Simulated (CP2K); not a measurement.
Crystal: AlNi.

```
Ni Al
1.0
     2.88100    0.00000    0.00000
     0.00000    2.88100    0.00000
     0.00000    0.00000    2.88100
Ni Al
1 1
Direct
  0.50000 0.50000 0.50000
  0.00000 0.00000 0.00000
```

Program: CP2K 2026.2. Alike in all runs: task single point; spin collinear, ferromagnetic start; cell as given; k mesh 9 × 9 × 9.

Question: Order these runs on this cell by their pressure, lowest first.
A. level PBE; potentials or basis GTH_POTENTIALS Ni GTH-PBE-q18; POTENTIAL_UZH Al GTH-PBE-q3; TZVP-MOLOPT-SR-GTH, TZVP-MOLOPT-PBE-GTH basis; smearing gaussian 0.1 eV; NGRIDS 5
B. level LDA; potentials or basis GTH_POTENTIALS Ni GTH-PADE-q18, Al GTH-PADE-q3; TZVP-MOLOPT-SR-GTH, TZVP-MOLOPT-PBE-GTH basis; smearing gaussian 0.1 eV; NGRIDS 5
C. level PBE+D2; potentials or basis GTH_POTENTIALS Ni GTH-PBE-q18; POTENTIAL_UZH Al GTH-PBE-q3; TZVP-MOLOPT-SR-GTH, TZVP-MOLOPT-PBE-GTH basis; smearing fermi-dirac 0.05 eV; NGRIDS 4; cutoff radius of the dispersion sum (A) 20

Answer: B (-10.2 GPa), C (-2.7 GPa), A (2.1 GPa).

Caveats: the basis of atomic orbitals isn't converged, which shifts pressures, moduli and gaps.

Wall-clock times with 2 atoms in the input: LDA single point, 82 s; PBE single point, 1.7 min; PBE+D2 single point, 1.9 min. They ran on one thread of Arm Neoverse V2. Launch command: `OMP_NUM_THREADS=1 cp2k.psmp -i alni_scf.inp -o alni_scf.out`. The times give a sense of scale, and aren't a controlled comparison. The hosts were shared, so the times are rough.
